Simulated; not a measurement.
AgO across functionals

```
Ag O
1.0
     0.00000    2.40800    2.40800
     2.40800    0.00000    2.40800
     2.40800    2.40800    0.00000
Ag O
1 1
Direct
  0.00000 0.00000 0.00000
  0.75000 0.75000 0.75000
```

Atoms are numbered in the order listed.

Conventional cell: a = 4.816 Å, b = 4.816 Å, c = 4.816 Å, α = 90.00°, β = 90.00°, γ = 90.00°. Around Ag (atom 1) lie 4 O at 2.09 Å. O (atom 2) has 4 Ag at 2.09 Å as nearest neighbours.

The cell comes from COD entry 7109246, which wasn't checked; take it as a given geometry.

One fixed cell is solved with several functionals by full-potential LAPW, scalar-relativistically. A positive pressure means that the functional wants a larger cell.

Sampling and basis: a Γ-centred 9×9×9 k mesh, Fermi–Dirac smearing of 0.02 eV, basis error target 0.5 meV/atom, no spin polarisation.

```
setting  P (GPa)  lowest level at Γ above −25 eV, from the valence-band top or, without a gap, the Fermi level (eV)
    PBE    17.98                                                                                             -18.45
    LDA     5.75                                                                                                  ?
 PBEsol    10.97                                                                                             -18.39
 r²SCAN    13.94                                                                                                  ?
```

Fill in "lowest level at Γ above −25 eV, from the valence-band top or, without a gap, the Fermi level (eV)" for the row "LDA".

-18.19.

What belongs in the row "r²SCAN", column "lowest level at Γ above −25 eV, from the valence-band top or, without a gap, the Fermi level (eV)"?

-19.50.

Timing: 4 timed runs behind this (inputs of 2 atoms) took 6.8 to 26 s of wall time each, on one thread of AMD EPYC 9R45 (Zen 5), where recorded. Some hosts were shared, and the program was a development build.
